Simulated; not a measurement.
## Sensitivity of the gradients in SiO2 with Sb replacing Si to the input

This input was run with an electronic-structure code:

```yaml
crystal:
  lattice:
    - [-7.37454, 4.2576926541, 5.4084]
    - [7.37454, -4.2576926541, 5.4084]
    - [2.45818, 4.2576926541, -5.4084]
  atoms:
    - { symbol: Sb, position: [0.3505093543, 0.5562961749, 0.2637083548], spin: 1.0 }
    - { symbol: Si, position: [0.8168378255, 0.0509189237, 0.2095910017] }
    - { symbol: Si, position: [0.8374244007, 0.57040347, 0.7419222734] }
    - { symbol: Si, position: [0.3385889419, 0.0711957654, 0.7349017099] }
    - { symbol: Si, position: [0.3989093573, 0.1738799285, 0.2375860169] }
    - { symbol: Si, position: [0.9262631552, 0.6804169598, 0.2491710207] }
    - { symbol: Si, position: [0.8816334555, 0.1474449674, 0.7072231433] }
    - { symbol: Si, position: [0.3788707702, 0.6623527028, 0.7386079608] }
    - { symbol: Si, position: [0.2544704926, 0.2635306081, 0.5229634164] }
    - { symbol: Si, position: [0.7898878017, 0.7713440213, 0.5326156651] }
    - { symbol: Si, position: [0.7750605342, 0.273794744, 0.03995737] }
    - { symbol: Si, position: [0.2708378755, 0.7811779246, 0.0653607692] }
    - { symbol: O, position: [0.5542650286, 0.5682689851, 0.2636960879] }
    - { symbol: O, position: [0.0125081855, 0.0828632614, 0.3134035017] }
    - { symbol: O, position: [0.0298558545, 0.5966617212, 0.8580486191] }
    - { symbol: O, position: [0.5372214509, 0.1111312955, 0.8557971019] }
    - { symbol: O, position: [0.2322680597, 0.5699259968, 0.4292172993] }
    - { symbol: O, position: [0.7700871764, 0.0619603715, 0.4022272851] }
    - { symbol: O, position: [0.7993065719, 0.5972673411, 0.9451081401] }
    - { symbol: O, position: [0.2971378756, 0.0914598515, 0.9353008514] }
    - { symbol: O, position: [0.3352353798, 0.4823358981, 0.7266372626] }
    - { symbol: O, position: [0.8280131385, 0.9684533474, 0.7045757579] }
    - { symbol: O, position: [0.8628432286, 0.4969514178, 0.2353187903] }
    - { symbol: O, position: [0.3403417, 0.99711313, 0.2385359266] }
    - { symbol: O, position: [0.3167015133, 0.2632161853, 0.3449384142] }
    - { symbol: O, position: [0.8877274459, 0.802384811, 0.4064301371] }
    - { symbol: O, position: [0.816226401, 0.2449159694, 0.839033801] }
    - { symbol: O, position: [0.3268947873, 0.7697289168, 0.8838391092] }
    - { symbol: O, position: [0.6407720898, 0.3487253522, 0.4418441643] }
    - { symbol: O, position: [0.1653264095, 0.8457980391, 0.4351661263] }
    - { symbol: O, position: [0.1199664691, 0.316238612, 0.8826604692] }
    - { symbol: O, position: [0.6170650906, 0.8299149182, 0.9028523849] }
    - { symbol: O, position: [0.885370434, 0.7441033896, 0.736650434] }
    - { symbol: O, position: [0.361464909, 0.2295056519, 0.7064590688] }
    - { symbol: O, position: [0.3908717131, 0.7641894771, 0.2662783883] }
    - { symbol: O, position: [0.8677762631, 0.231649029, 0.2216223977] }
magnetization:
  spin_polarized: true
kpoints:
  mp_grid: { grid: [3, 3, 4] }
scf:
  occupations: { method: fermi_dirac, width: 0.01 }
  initial_density: { chi_scale: 0.3 }
hamiltonian:
  xc: pbe
  pseudopotentials: { kind: paw }
output:
  forces: true
  stress: true
  populations: true
  efg:
    quadrupole_moments_barn: { Sb: -0.543, O: -0.02558 }
    contact_densities: true
```

It converged. Of its output the block on the nuclei alone is shown, without the SCF iterations, energies, forces and stress (one atom of each set, the first 14 sets):

```
--- PAW observables at the nuclei: V_zz in 10²¹ V/m², potentials from the cell's mean, atoms counted from 1 ---
  atom   1  Sb V_zz =   +11.611013   η = 0.4016   by run symmetry: allowed   C_q = -152.4489 MHz
            electrostatic potential = -8402.948498 V   contact ρ = 1350078.839839 e/Å³   contact ρ_s (e/Å³): all electrons +62.508445, valence +60.973692
  atom   2  Si V_zz =    +0.938637   η = 0.8966   by run symmetry: allowed
            electrostatic potential = -1355.420974 V   contact ρ = 12801.459732 e/Å³   contact ρ_s (e/Å³): all electrons +0.009926, valence +0.009957
  atom   3  Si V_zz =    +0.950458   η = 0.6471   by run symmetry: allowed
            electrostatic potential = -1355.531074 V   contact ρ = 12801.525112 e/Å³   contact ρ_s (e/Å³): all electrons +0.001331, valence +0.001314
  atom   4  Si V_zz =    -0.697765   η = 0.8685   by run symmetry: allowed
            electrostatic potential = -1355.585831 V   contact ρ = 12801.381813 e/Å³   contact ρ_s (e/Å³): all electrons +0.000416, valence +0.000418
  atom   5  Si V_zz =    +0.851519   η = 0.2189   by run symmetry: allowed
            electrostatic potential = -1355.338777 V   contact ρ = 12801.416585 e/Å³   contact ρ_s (e/Å³): all electrons +0.007480, valence +0.007542
  atom   6  Si V_zz =    -1.145827   η = 0.4392   by run symmetry: allowed
            electrostatic potential = -1355.741521 V   contact ρ = 12801.784277 e/Å³   contact ρ_s (e/Å³): all electrons -0.004747, valence -0.004683
  atom   7  Si V_zz =    +0.979684   η = 0.8753   by run symmetry: allowed
            electrostatic potential = -1355.536460 V   contact ρ = 12801.714243 e/Å³   contact ρ_s (e/Å³): all electrons +0.036152, valence +0.036462
  atom   8  Si V_zz =    +1.266732   η = 0.6378   by run symmetry: allowed
            electrostatic potential = -1355.748700 V   contact ρ = 12802.036970 e/Å³   contact ρ_s (e/Å³): all electrons -0.060349, valence -0.059771
  atom   9  Si V_zz =    +0.849288   η = 0.7110   by run symmetry: allowed
            electrostatic potential = -1355.354048 V   contact ρ = 12801.397038 e/Å³   contact ρ_s (e/Å³): all electrons +0.005295, valence +0.005327
  atom  10  Si V_zz =    +0.579608   η = 0.1491   by run symmetry: allowed
            electrostatic potential = -1355.826945 V   contact ρ = 12802.100053 e/Å³   contact ρ_s (e/Å³): all electrons -0.040437, valence -0.039513
  atom  11  Si V_zz =    +0.795551   η = 0.8247   by run symmetry: allowed
            electrostatic potential = -1355.583258 V   contact ρ = 12801.334967 e/Å³   contact ρ_s (e/Å³): all electrons -0.000384, valence -0.000401
  atom  12  Si V_zz =    -0.994972   η = 0.7125   by run symmetry: allowed
            electrostatic potential = -1355.723891 V   contact ρ = 12801.709491 e/Å³   contact ρ_s (e/Å³): all electrons +0.159954, valence +0.159996
  atom  13  O  V_zz =    +7.893579   η = 0.9388   by run symmetry: allowed   C_q = -4.8823 MHz
            electrostatic potential = -620.268233 V   contact ρ = 2158.468251 e/Å³   contact ρ_s (e/Å³): all electrons +1.045541, valence +1.376361
  atom  14  O  V_zz =    +9.727887   η = 0.2426   by run symmetry: allowed   C_q = -6.0169 MHz
            electrostatic potential = -619.954727 V   contact ρ = 2153.885426 e/Å³   contact ρ_s (e/Å³): all electrons +0.004027, valence +0.004296
```

**Question.** Can these gradients be trusted, and how do they compare with a run on standard settings?

**Answer.** They agree with the standard run. Against the standard input the change is `scf.initial_density.chi_scale`: not typed → 0.3. A site carries the number of its first atom; V_zz in 10²¹ V/m².

```
site  atom  V_zz standard  η standard  V_zz here  η here
  Sb     1          11.61        0.40      11.61    0.40
 Si7     7           0.98        0.88       0.98    0.88
Si10    10           0.58        0.15       0.58    0.15
Si12    12          -0.99        0.71      -0.99    0.71
 O13    13           7.89        0.94       7.89    0.94
 O16    16           9.16        0.24       9.16    0.24
 O17    17          -8.23        0.77      -8.23    0.77
 O24    24           9.53        0.19       9.53    0.19
 O27    27           9.62        0.26       9.62    0.26
 O31    31          10.35        0.40      10.35    0.40
 O33    33           9.21        0.18       9.21    0.18
 O35    35          10.82        0.44      10.82    0.44
```

All printed values agree. The table leaves out 24 of the 36 sites, with |V_zz| up to 10.10; their tensors move by 0.01 at most along any direction. Mixing, solver and start steer the path to self-consistency, not the state that is reached here.

On the reference run: The defect repeats with the cell of 36 atoms, so it feels its images: sites between two images don't show the values beside a lone defect, and zeros or small values of η there can come from the images' arrangement. O and Si carry a gradient in the pure host already, so the values there aren't the defect's effect alone. The centre was started off its lattice site, so that it could distort. Without spin–orbit coupling (the program notes it for Sb) the gradients can shift by some per cent, and by up to a factor of two as the program warns. With these PAW files V_zz is typically within 2 to 3 % of all-electron values, but misses above 10 % occur on Sb. With a gap of 0.6 eV on this mesh, small gradients can still move by 0.1 × 10²¹ V/m² or more as the k-mesh gets denser. The run lost most of its start moments on Sb; a state with other moments may lie lower.

Of two timed runs behind this (inputs of 36 atoms), the shorter took 4.2 min of wall time and the longer 20 min, on 4 threads of Arm Neoverse V1. Launch command: `dft run input.yaml --threads 4 --pin off --max-ram 10240MiB --backend cpu --events-out ev --progress --plain --runs-dir out`. The machines were shared with other jobs. The program was a development build.
